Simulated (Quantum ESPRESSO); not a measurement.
# MnRh (P4/mmm) in Quantum ESPRESSO: reference runs

Aim: a first look at MnRh with PBE, on the cell as given, then over a range of volumes.

All numbers are computed with Quantum ESPRESSO 7.5; they aren't measurements. Logs are shortened: lines on timing, memory, paths and dates and some standing lists are left out, and cuts for length are marked.

### Step 1. The crystal as given

Symmetry: P4/mmm, No. 123, tetragonal system. The conventional cell has a = 2.779 Å, b = 2.779 Å, c = 3.560 Å, α = 90.00°, β = 90.00°, γ = 90.00°. Rh (site symmetry 4/mmm) has 8 Mn at 2.65 Å and 4 Rh at 2.78 Å as nearest neighbours. Mn (site symmetry 4/mmm) is surrounded by 8 Rh at 2.65 Å and 4 Mn at 2.78 Å.

### Step 2. Single point, PBE, collinear spin, ferromagnetic start

Input file pw.in:

```
&CONTROL
  calculation = 'scf'
  prefix = 'pwscf'
  outdir = './tmp'
  pseudo_dir = './pseudo'
  tprnfor = .true.
  tstress = .true.
  disk_io = 'low'
/
&SYSTEM
  ibrav = 0
  celldm(1) = 8
  nat = 2
  ntyp = 2
  ecutwfc = 65
  ecutrho = 780
  nbnd = 27
  occupations = 'smearing'
  smearing = 'fd'
  degauss = 0.00367493
  nspin = 2
  starting_magnetization(1) = 0.0353
  starting_magnetization(2) = 0.2667
/
&ELECTRONS
  conv_thr = 4d-10
  electron_maxstep = 120
  mixing_beta = 0.3
/
ATOMIC_SPECIES
Rh   102.9055 Rh_ONCV_PBE-1.0.oncvpsp.upf
Mn    54.9380 mn_pbe_v1.5.uspp.F.UPF
CELL_PARAMETERS alat
  0.6564269947864   0.0000000000000   0.0000000000000
  0.0000000000000   0.6564269947864   0.0000000000000
  0.0000000000000   0.0000000000000   0.8409281254585
ATOMIC_POSITIONS crystal
Rh     0.5000000000    0.5000000000    0.5000000000
Mn     0.0000000000    0.0000000000    0.0000000000
K_POINTS automatic
10 10 8 0 0 0
```

Input file pp_density.in:

```
&INPUTPP
  prefix = 'pwscf'
  outdir = './tmp'
  filplot = 'density.dat'
  plot_num = 0
/
&PLOT
  nfile = 1
  filepp(1) = 'density.dat'
  iflag = 3
  output_format = 6
  fileout = 'density.cube'
/
```

Input file pp_potential.in:

```
&INPUTPP
  prefix = 'pwscf'
  outdir = './tmp'
  filplot = 'potential.dat'
  plot_num = 11
/
&PLOT
  nfile = 1
  filepp(1) = 'potential.dat'
  iflag = 3
  output_format = 6
  fileout = 'potential.cube'
/
```

Input file pp_spin.in:

```
&INPUTPP
  prefix = 'pwscf'
  outdir = './tmp'
  filplot = 'spin.dat'
  plot_num = 6
/
&PLOT
  nfile = 1
  filepp(1) = 'spin.dat'
  iflag = 3
  output_format = 6
  fileout = 'spin.cube'
/
```

Potentials or basis: SSSP 1.3 efficiency PBE.

Command:

```
OMP_NUM_THREADS=1 mpirun -n 2 pw.x -nk 2 -in pw.in > pw.out
OMP_NUM_THREADS=1 mpirun -n 1 pp.x -in pp_density.in > pp_density.out
OMP_NUM_THREADS=1 mpirun -n 1 pp.x -in pp_potential.in > pp_potential.out
OMP_NUM_THREADS=1 mpirun -n 1 pp.x -in pp_spin.in > pp_spin.out
```

pw.out:

```text
This program is part of the open-source Quantum ESPRESSO suite
     for quantum simulation of materials; please cite
[... 6 lines left out ...]
     using ibrav=0 with symmetry is DISCOURAGED, use correct ibrav instead

     K-points division:     npool     =       2
     Subspace diagonalization in iterative solution of the eigenvalue problem:
     a serial algorithm will be used

     G-vector sticks info
     --------------------
     sticks:   dense  smooth     PW     G-vecs:    dense   smooth      PW
     Sum        1709     577    177                68199    13115    2323

     Using Slab Decomposition

     bravais-lattice index     =            0
     lattice parameter (alat)  =       8.0000  a.u.
     unit-cell volume          =     185.5247 (a.u.)^3
     number of atoms/cell      =            2
     number of atomic types    =            2
     number of electrons       =        32.00
     number of Kohn-Sham states=           27
     kinetic-energy cutoff     =      65.0000  Ry
     charge density cutoff     =     780.0000  Ry
     scf convergence threshold =      4.0E-10
     mixing beta               =       0.3000
     number of iterations used =            8  plain     mixing
     Exchange-correlation=  SLA  PW   PBX  PBC
                           (   1   4   3   4   0   0   0)

     celldm(1)=   8.000000  celldm(2)=   0.000000  celldm(3)=   0.000000
     celldm(4)=   0.000000  celldm(5)=   0.000000  celldm(6)=   0.000000

     crystal axes: (cart. coord. in units of alat)
               a(1) = (   0.656427   0.000000   0.000000 )
               a(2) = (   0.000000   0.656427   0.000000 )
               a(3) = (   0.000000   0.000000   0.840928 )

     reciprocal axes: (cart. coord. in units 2 pi/alat)
               b(1) = (  1.523399  0.000000  0.000000 )
               b(2) = (  0.000000  1.523399  0.000000 )
               b(3) = (  0.000000  0.000000  1.189162 )

     PseudoPot. # 1 for Rh read from file:
     Rh_ONCV_PBE-1.0.oncvpsp.upf
     Pseudo is Norm-conserving, Zval = 17.0
     Generated using ONCVPSP code by D. R. Hamann
     Using radial grid of 1442 points,  6 beta functions with:
                l(1) =   0
                l(2) =   0
                l(3) =   1
                l(4) =   1
                l(5) =   2
                l(6) =   2

     PseudoPot. # 2 for Mn read from file:
     mn_pbe_v1.5.uspp.F.UPF
     Pseudo is Ultrasoft + core correction, Zval = 15.0
     Generated by new atomic code, or converted to UPF format
     Using radial grid of  859 points,  6 beta functions with:
                l(1) =   0
                l(2) =   0
                l(3) =   1
                l(4) =   1
                l(5) =   2
                l(6) =   2
     Q(r) pseudized with  8 coefficients,  rinner =    0.950   0.950   0.950
                                                       0.950   0.950

     atomic species   valence    mass     pseudopotential
     Rh               17.00   102.90550     Rh( 1.00)
     Mn               15.00    54.93800     Mn( 1.00)

     Starting magnetic structure
     atomic species   magnetization
     Rh              0.035
     Mn              0.267

     16 Sym. Ops., with inversion, found

   Cartesian axes

     site n.     atom                  positions (alat units)
         1        Rh     tau(   1) = (   0.3282135   0.3282135   0.4204641  )
         2        Mn     tau(   2) = (   0.0000000   0.0000000   0.0000000  )

     number of k points=   105  Fermi-Dirac smearing, width (Ry)=  0.0037

     Number of k-points >= 100: set verbosity='high' to print them.

     Dense  grid:    68199 G-vectors     FFT dimensions: (  48,  48,  60)

     Smooth grid:    13115 G-vectors     FFT dimensions: (  27,  27,  36)

     Check: negative core charge=   -0.000014
     Generating pointlists ...
     new r_m :   0.2583 (alat units)  2.0668 (a.u.) for type    1
     new r_m :   0.2583 (alat units)  2.0668 (a.u.) for type    2

     Initial potential from superposition of free atoms

     starting charge      31.4995, renormalised to      32.0000
     Starting wfcs are   23 randomized atomic wfcs +    4 random wfcs

     Self-consistent Calculation

     iteration #  1     ecut=    65.00 Ry     beta= 0.30
     Davidson diagonalization with overlap
     ethr =  1.00E-02,  avg # of iterations =  4.7

     total energy              =    -427.72098106 Ry
     estimated scf accuracy    <       1.29565203 Ry

     total magnetization       =     3.26 Bohr mag/cell
     absolute magnetization    =     3.28 Bohr mag/cell

     iteration #  2     ecut=    65.00 Ry     beta= 0.30
     Davidson diagonalization with overlap
     ethr =  4.05E-03,  avg # of iterations =  2.1

     total energy              =    -427.38087781 Ry
     estimated scf accuracy    <      10.19721569 Ry

     total magnetization       =     1.39 Bohr mag/cell
     absolute magnetization    =     1.47 Bohr mag/cell

     iteration #  3     ecut=    65.00 Ry     beta= 0.30
     Davidson diagonalization with overlap
     ethr =  4.05E-03,  avg # of iterations =  1.1

     total energy              =    -428.13559182 Ry
     estimated scf accuracy    <       0.14723323 Ry

     total magnetization       =     3.61 Bohr mag/cell
     absolute magnetization    =     3.64 Bohr mag/cell

     iteration #  4     ecut=    65.00 Ry     beta= 0.30
     Davidson diagonalization with overlap
     ethr =  4.60E-04,  avg # of iterations =  1.3

     total energy              =    -428.14679116 Ry
     estimated scf accuracy    <       0.00906192 Ry

     total magnetization       =     3.55 Bohr mag/cell
     absolute magnetization    =     3.60 Bohr mag/cell

     iteration #  5     ecut=    65.00 Ry     beta= 0.30
     Davidson diagonalization with overlap
     ethr =  2.83E-05,  avg # of iterations =  1.8

     negative rho (up, down):  0.000E+00 4.114E-06

     total energy              =    -428.14866411 Ry
     estimated scf accuracy    <       0.00184613 Ry

     total magnetization       =     3.46 Bohr mag/cell
     absolute magnetization    =     3.56 Bohr mag/cell

     iteration #  6     ecut=    65.00 Ry     beta= 0.30
     Davidson diagonalization with overlap
     ethr =  5.77E-06,  avg # of iterations =  1.9

     negative rho (up, down):  0.000E+00 1.556E-05

     total energy              =    -428.14895023 Ry
     estimated scf accuracy    <       0.00011702 Ry

     total magnetization       =     3.45 Bohr mag/cell
     absolute magnetization    =     3.58 Bohr mag/cell

     iteration #  7     ecut=    65.00 Ry     beta= 0.30
     Davidson diagonalization with overlap
     ethr =  3.66E-07,  avg # of iterations =  2.2

     negative rho (up, down):  0.000E+00 1.834E-05

     total energy              =    -428.14900548 Ry
     estimated scf accuracy    <       0.00011337 Ry

     total magnetization       =     3.44 Bohr mag/cell
     absolute magnetization    =     3.58 Bohr mag/cell

     iteration #  8     ecut=    65.00 Ry     beta= 0.30
     Davidson diagonalization with overlap
     ethr =  3.54E-07,  avg # of iterations =  1.0

     negative rho (up, down):  0.000E+00 1.735E-05

     total energy              =    -428.14901783 Ry
     estimated scf accuracy    <       0.00001082 Ry

     total magnetization       =     3.43 Bohr mag/cell
     absolute magnetization    =     3.58 Bohr mag/cell

     iteration #  9     ecut=    65.00 Ry     beta= 0.30
     Davidson diagonalization with overlap
     ethr =  3.38E-08,  avg # of iterations =  1.9

     negative rho (up, down):  0.000E+00 1.681E-05

     total energy              =    -428.14902161 Ry
     estimated scf accuracy    <       0.00000235 Ry

     total magnetization       =     3.42 Bohr mag/cell
     absolute magnetization    =     3.58 Bohr mag/cell

     iteration # 10     ecut=    65.00 Ry     beta= 0.30
     Davidson diagonalization with overlap
     ethr =  7.36E-09,  avg # of iterations =  1.4

     negative rho (up, down):  0.000E+00 1.660E-05

     total energy              =    -428.14902248 Ry
     estimated scf accuracy    <       0.00000013 Ry

     total magnetization       =     3.42 Bohr mag/cell
     absolute magnetization    =     3.58 Bohr mag/cell

     iteration # 11     ecut=    65.00 Ry     beta= 0.30
     Davidson diagonalization with overlap
     ethr =  3.93E-10,  avg # of iterations =  2.0

     negative rho (up, down):  0.000E+00 1.666E-05

     total energy              =    -428.14902262 Ry
     estimated scf accuracy    <       0.00000007 Ry

     total magnetization       =     3.42 Bohr mag/cell
     absolute magnetization    =     3.58 Bohr mag/cell

     iteration # 12     ecut=    65.00 Ry     beta= 0.30
     Davidson diagonalization with overlap
     ethr =  2.04E-10,  avg # of iterations =  1.1

     negative rho (up, down):  0.000E+00 1.667E-05

     total energy              =    -428.14902265 Ry
     estimated scf accuracy    <          9.5E-09 Ry

     total magnetization       =     3.42 Bohr mag/cell
     absolute magnetization    =     3.58 Bohr mag/cell

     iteration # 13     ecut=    65.00 Ry     beta= 0.30
     Davidson diagonalization with overlap
     ethr =  2.97E-11,  avg # of iterations =  2.0

     negative rho (up, down):  0.000E+00 1.668E-05

     total energy              =    -428.14902267 Ry
     estimated scf accuracy    <          1.3E-09 Ry

     total magnetization       =     3.42 Bohr mag/cell
     absolute magnetization    =     3.58 Bohr mag/cell

     iteration # 14     ecut=    65.00 Ry     beta= 0.30
     Davidson diagonalization with overlap
     ethr =  4.05E-12,  avg # of iterations =  2.0

     negative rho (up, down):  0.000E+00 1.668E-05

     total energy              =    -428.14902267 Ry
     estimated scf accuracy    <          7.2E-10 Ry

     total magnetization       =     3.42 Bohr mag/cell
     absolute magnetization    =     3.58 Bohr mag/cell

     iteration # 15     ecut=    65.00 Ry     beta= 0.30
     Davidson diagonalization with overlap
     ethr =  2.26E-12,  avg # of iterations =  2.0

     negative rho (up, down):  0.000E+00 1.667E-05

     Magnetic moment per site  (integrated on atomic sphere of radius R)
     atom   1 (R=0.258)  charge= 15.1235  magn=  0.0880
     atom   2 (R=0.258)  charge= 13.5391  magn=  3.2628

     End of self-consistent calculation

     Number of k-points >= 100: set verbosity='high' to print the bands.

     the Fermi energy is    19.3550 ev

!    total energy              =    -428.14902267 Ry
     estimated scf accuracy    <          6.9E-11 Ry
     smearing contrib. (-TS)   =      -0.00158175 Ry
     internal energy E=F+TS    =    -428.14744092 Ry

     The total energy is F=E-TS. E is the sum of the following terms:
     one-electron contribution =    -141.71284195 Ry
     hartree contribution      =      89.49815656 Ry
     xc contribution           =     -48.60816969 Ry
     ewald contribution        =    -327.32458584 Ry

     total magnetization       =     3.42 Bohr mag/cell
     absolute magnetization    =     3.58 Bohr mag/cell

     convergence has been achieved in  15 iterations

     negative rho (up, down):  0.000E+00 1.667E-05

     Forces acting on atoms (cartesian axes, Ry/au):

     atom    1 type  1   force =     0.00000000    0.00000000    0.00000000
     atom    2 type  2   force =     0.00000000    0.00000000    0.00000000

     Total force =     0.000000     Total SCF correction =     0.000000

     Computing stress (Cartesian axis) and pressure

     negative rho (up, down):  0.000E+00 1.667E-05
          total   stress  (Ry/bohr**3)                   (kbar)     P=        5.56
   0.00020697   0.00000000   0.00000000           30.45        0.00        0.00
   0.00000000   0.00020697   0.00000000            0.00       30.45        0.00
   0.00000000   0.00000000  -0.00030054            0.00        0.00      -44.21

=------------------------------------------------------------------------------=
   JOB DONE.
=------------------------------------------------------------------------------=
```

It took 1.8 min on 2 MPI ranks of Arm Neoverse V1, shared host; peak memory 0.5 GiB.

What came out:

```
Free energy                                           : -5825.2642 eV
Pressure                                              : 0.6 GPa
Band gap on the k mesh                                : none (metal or under the smearing width)
Net moment                                            : 3.42 μB per cell
Absolute moment                                       : 3.58 μB per cell
Site moments                                          : Rh +0.09; Mn +3.26 μB
Valence electrons inside the program's atomic spheres : Rh 15.12; Mn 13.54
```

Stress tensor (GPa, compression positive):
```
 3.04  0.00  0.00
 0.00  3.04  0.00
 0.00  0.00 -4.42
```

### Step 3. Single point, PBE, collinear spin, ferromagnetic start, 12.92 Å³/atom

pw.in: that of step 2 with these lines changed.

```diff
@@ -7,3 +7,3 @@
   tstress = .true.
-  disk_io = 'low'
+  disk_io = 'nowf'
 /
@@ -11,3 +11,2 @@
   ibrav = 0
-  celldm(1) = 8
   nat = 2
@@ -32,6 +31,6 @@
 Mn    54.9380 mn_pbe_v1.5.uspp.F.UPF
-CELL_PARAMETERS alat
-  0.6564269947864   0.0000000000000   0.0000000000000
-  0.0000000000000   0.6564269947864   0.0000000000000
-  0.0000000000000   0.0000000000000   0.8409281254585
+CELL_PARAMETERS angstrom
+   2.7222008823    0.0000000000    0.0000000000
+   0.0000000000    2.7222008823    0.0000000000
+   0.0000000000    0.0000000000    3.4873265470
 ATOMIC_POSITIONS crystal
```

Potentials or basis: SSSP 1.3 efficiency PBE.

Command:

```
OMP_NUM_THREADS=1 mpirun -n 2 pw.x -nk 2 -in pw.in > pw.out
```

Wall time 98 s (2 MPI ranks of Arm Neoverse V1, shared host); peak memory 0.48 GiB.

Results (log left out):

* Free energy: -5825.2009 eV
* Pressure: 11.7 GPa
* Band gap on the k mesh: none (metal or under the smearing width)
* Net moment: 3.11 μB per cell
* Absolute moment: 3.27 μB per cell
* Site moments: Rh +0.07; Mn +2.98 μB
* Valence electrons inside the program's atomic spheres: Rh 15.01; Mn 13.51

### Step 4. Single point, PBE, collinear spin, ferromagnetic start, 13.20 Å³/atom

pw.in: that of step 3 with these lines changed.

```diff
@@ -32,5 +32,5 @@
 CELL_PARAMETERS angstrom
-   2.7222008823    0.0000000000    0.0000000000
-   0.0000000000    2.7222008823    0.0000000000
-   0.0000000000    0.0000000000    3.4873265470
+   2.7413719427    0.0000000000    0.0000000000
+   0.0000000000    2.7413719427    0.0000000000
+   0.0000000000    0.0000000000    3.5118859938
 ATOMIC_POSITIONS crystal
```

Command:

```
OMP_NUM_THREADS=1 mpirun -n 2 pw.x -nk 2 -in pw.in > pw.out
```

Run time: 99 s. Hardware: 2 MPI ranks of Arm Neoverse V1, shared host; peak memory 0.5 GiB.

The run converged. Its results:

* Free energy: -5825.2350 eV
* Pressure: 7.6 GPa
* Band gap on the k mesh: none (metal or under the smearing width)
* Net moment: 3.22 μB per cell
* Absolute moment: 3.38 μB per cell
* Site moments: Rh +0.07; Mn +3.08 μB
* Valence electrons inside the program's atomic spheres: Rh 15.05; Mn 13.52

### Step 5. Single point, PBE, collinear spin, ferromagnetic start, 13.47 Å³/atom

pw.in: that of step 4 with these lines changed.

```diff
@@ -32,5 +32,5 @@
 CELL_PARAMETERS angstrom
-   2.7413719427    0.0000000000    0.0000000000
-   0.0000000000    2.7413719427    0.0000000000
-   0.0000000000    0.0000000000    3.5118859938
+   2.7602785536    0.0000000000    0.0000000000
+   0.0000000000    2.7602785536    0.0000000000
+   0.0000000000    0.0000000000    3.5361066626
 ATOMIC_POSITIONS crystal
```

Command:

```
OMP_NUM_THREADS=1 mpirun -n 2 pw.x -nk 2 -in pw.in > pw.out
```

Wall time 95 s (2 MPI ranks of Arm Neoverse V1, shared host); peak memory 0.5 GiB.

Results (log left out):

```
Free energy                                           : -5825.2557 eV
Pressure                                              : 3.9 GPa
Band gap on the k mesh                                : none (metal or under the smearing width)
Net moment                                            : 3.32 μB per cell
Absolute moment                                       : 3.49 μB per cell
Site moments                                          : Rh +0.08; Mn +3.18 μB
Valence electrons inside the program's atomic spheres : Rh 15.09; Mn 13.53
```

### Step 6. Single point, PBE, collinear spin, ferromagnetic start, 13.75 Å³/atom

pw.in: that of step 5 with these lines changed.

```diff
@@ -32,5 +32,5 @@
 CELL_PARAMETERS angstrom
-   2.7602785536    0.0000000000    0.0000000000
-   0.0000000000    2.7602785536    0.0000000000
-   0.0000000000    0.0000000000    3.5361066626
+   2.7789296501    0.0000000000    0.0000000000
+   0.0000000000    2.7789296501    0.0000000000
+   0.0000000000    0.0000000000    3.5600000000
 ATOMIC_POSITIONS crystal
```

Potentials or basis: SSSP 1.3 efficiency PBE.

Command:

```
OMP_NUM_THREADS=1 mpirun -n 2 pw.x -nk 2 -in pw.in > pw.out
```

It took 1.7 min on 2 MPI ranks of Arm Neoverse V1, shared host; peak memory 0.5 GiB.

It converged, with:

| Item | Value |
| --- | --- |
| Free energy | -5825.2642 eV |
| Pressure | 0.6 GPa |
| Band gap on the k mesh | none (metal or under the smearing width) |
| Net moment | 3.42 μB per cell |
| Absolute moment | 3.58 μB per cell |
| Site moments | Rh +0.09; Mn +3.26 μB |
| Valence electrons inside the program's atomic spheres | Rh 15.12; Mn 13.54 |

### Step 7. Single point, PBE, collinear spin, ferromagnetic start, 14.02 Å³/atom

pw.in: that of step 6 with these lines changed.

```diff
@@ -32,5 +32,5 @@
 CELL_PARAMETERS angstrom
-   2.7789296501    0.0000000000    0.0000000000
-   0.0000000000    2.7789296501    0.0000000000
-   0.0000000000    0.0000000000    3.5600000000
+   2.7973336941    0.0000000000    0.0000000000
+   0.0000000000    2.7973336941    0.0000000000
+   0.0000000000    0.0000000000    3.5835768460
 ATOMIC_POSITIONS crystal
```

Command:

```
OMP_NUM_THREADS=1 mpirun -n 2 pw.x -nk 2 -in pw.in > pw.out
```

Run time: 1.7 min. Hardware: 2 MPI ranks of Arm Neoverse V1, shared host; peak memory 0.52 GiB.

Results (log left out):

- Free energy: -5825.2621 eV
- Pressure: -2.3 GPa
- Band gap on the k mesh: none (metal or under the smearing width)
- Net moment: 3.53 μB per cell
- Absolute moment: 3.68 μB per cell
- Site moments: Rh +0.10; Mn +3.35 μB
- Valence electrons inside the program's atomic spheres: Rh 15.16; Mn 13.55

(Continued in part 2 of 2.)
